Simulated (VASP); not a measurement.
# GaSe: dielectric tensor with LDA

Crystal: GaSe.

```xyz
8
Lattice="3.7420 0.0000 0.0000 -1.8710 3.2407 0.0000 0.0000 0.0000 15.9190" Properties=species:S:1:pos:R:3 pbc="T T T"
Se    1.8710    1.0802    6.3676
Se    0.0000    2.1604   14.3271
Se    1.8710    1.0802    1.5919
Se    0.0000    2.1604    9.5514
Ga    1.8710    1.0802   13.1013
Ga    0.0000    2.1604    5.1418
Ga    1.8710    1.0802   10.7772
Ga    0.0000    2.1604    2.8177
```

| Item | Value |
| --- | --- |
| Program | VASP 6.6.1 |
| Task | dielectric tensor |
| Functional | LDA |
| Potentials or basis | VASP PAW LDA potentials, release 64 (Se, Ga_d) |
| Cutoff | 520 eV |
| k mesh | 6 × 6 × 2 |
| Occupations | gaussian, width 0.02 eV |
| Spin | no spin polarisation |
| Further INCAR settings | ALGO = Fast; EDIFF = 1e-08 |

- Band gap on the k mesh: 0.99 eV, direct
- Electronic dielectric tensor (diagonal): 9.67, 9.67, 8.27
- Born charges (mean of the diagonal): Se -1.81; Ga +1.81 e

Levels at points of the mesh, in eV from the valence-band top:
| k point | band 35 | band 36 | band 37 | band 38 | band 39 | band 40 | band 41 | band 42 |
| --- | --- | --- | --- | --- | --- | --- | --- | --- |
| (0.00, 0.00, 0.00) | -1.05 | -0.91 | -0.91 | 0.00 | 0.99 | 2.07 | 2.34 | 2.41 |
| (0.50, 0.00, 0.00) | -2.32 | -2.14 | -2.09 | -1.94 | 1.08 | 1.18 | 1.81 | 1.96 |
| (0.00, 0.00, 0.50) | -0.95 | -0.95 | -0.93 | -0.93 | 1.68 | 1.68 | 2.37 | 2.37 |
| (0.50, 0.00, 0.50) | -2.24 | -2.24 | -2.17 | -2.17 | 1.38 | 1.38 | 1.61 | 1.61 |

Electronic dielectric tensor:
```
9.67 0.00 0.00
0.00 9.67 0.00
0.00 0.00 8.27
```

Born effective charge tensors (e):
atom 1, Se
```
-2.29  0.00  0.00
 0.00 -2.29  0.00
 0.00  0.00 -0.85
```
atom 2, Se
```
-2.29  0.00  0.00
 0.00 -2.29  0.00
 0.00  0.00 -0.85
```
atom 3, Se
```
-2.29  0.00  0.00
 0.00 -2.29  0.00
 0.00  0.00 -0.85
```
atom 4, Se
```
-2.29  0.00  0.00
 0.00 -2.29  0.00
 0.00  0.00 -0.85
```
atom 5, Ga
```
2.29 0.00 0.00
0.00 2.29 0.00
0.00 0.00 0.85
```
atom 6, Ga
```
2.29 0.00 0.00
0.00 2.29 0.00
0.00 0.00 0.85
```
atom 7, Ga
```
2.29 0.00 0.00
0.00 2.29 0.00
0.00 0.00 0.85
```
atom 8, Ga
```
2.29 0.00 0.00
0.00 2.29 0.00
0.00 0.00 0.85
```

Run time: 28 min on 1 thread of Intel(R) Xeon(R) Platinum 8488C (Sapphire Rapids), on a shared host, peak memory 0.62 GiB.

A k mesh can miss the band edges.
